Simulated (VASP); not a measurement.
# Assorted systems: relaxation of the cell

PBE, VASP 6.6.1. Cutoff, mesh and other numerical settings are chosen for each system.

| System | Space group | Volume (Å³) |
|---|---|---|
| Si | Fd-3m | 40.888 |
| SiO₂ | P4_2/mnm | 48.279 |
| P | Cmce | 85.108 |
| MoS₂ | R3m | 64.151 |
| WS₂ | R3m | 65.401 |
| WS₂ | P6_3/mmc | 123.746 |
| PtS₂ | P-3m1 | 70.318 |
| GaAs | F-43m | 47.530 |

Limits: Where layers or molecules are held by dispersion, a functional without it leaves their spacing and the volume unphysical.

## Input for SiO₂ (P4_2/mnm)

INCAR.step1:
```
GGA = PE ; ISMEAR = 0
SIGMA = 0.03 ; LWAVE = F
LCHARG = F ; NSW = 80
PREC = Accurate ; LASPH = T
LREAL = F ; ALGO = Normal
EDIFF = 1E-7 ; NELM = 120
GGA_COMPAT = F ; IBRION = 2
ISIF = 3 ; EDIFFG = -0.002
NELMIN = 4 ; ENCUT = 840
EFERMI = MIDGAP ; KPAR = 2
POTIM = 0.5
```

INCAR.step4, as INCAR.step1 but for:
```
- NSW = 80
- IBRION = 2
- ISIF = 3
- EDIFFG = -0.002
- NELMIN = 4
- POTIM = 0.5
+ ISIF = 2
```

KPOINTS:
```
Automatic mesh
0
Gamma
  7 7 10
  0 0 0
```

POSCAR.step1:
```
SiO2
1.0
    4.2331690000      0.0000000000      0.0000000000
    0.0000000000      4.2331690000      0.0000000000
    0.0000000000      0.0000000000      2.6934950000
Si O
2 4
Direct
    0.0000000000      0.0000000000      0.0000000000
    0.5000000000      0.5000000000      0.5000000000
    0.8068390000      0.1931610000      0.5000000000
    0.3068390000      0.3068390000      0.0000000000
    0.1931610000      0.8068390000      0.5000000000
    0.6931610000      0.6931610000      0.0000000000
```

Commands (each step's output is kept before the next begins):
```
cat potpaw_PBE.64/Si/POTCAR potpaw_PBE.64/O/POTCAR > POTCAR
cp INCAR.step1 INCAR
cp POSCAR.step1 POSCAR
mpirun -np 2 vasp_std > vasp.out
cp CONTCAR POSCAR
mpirun -np 2 vasp_std > vasp.out
cp CONTCAR POSCAR
mpirun -np 2 vasp_std > vasp.out
cp CONTCAR POSCAR
cp INCAR.step4 INCAR
mpirun -np 2 vasp_std > vasp.out
```

Run times: 8 timed runs behind this (PBE cell relaxation; inputs of 2 to 6 atoms) took 44 s to 84 min of wall time each (median 7 min), on 1 to 4 MPI ranks of various AMD EPYC and Intel Xeon processors. The hosts were shared with other jobs.
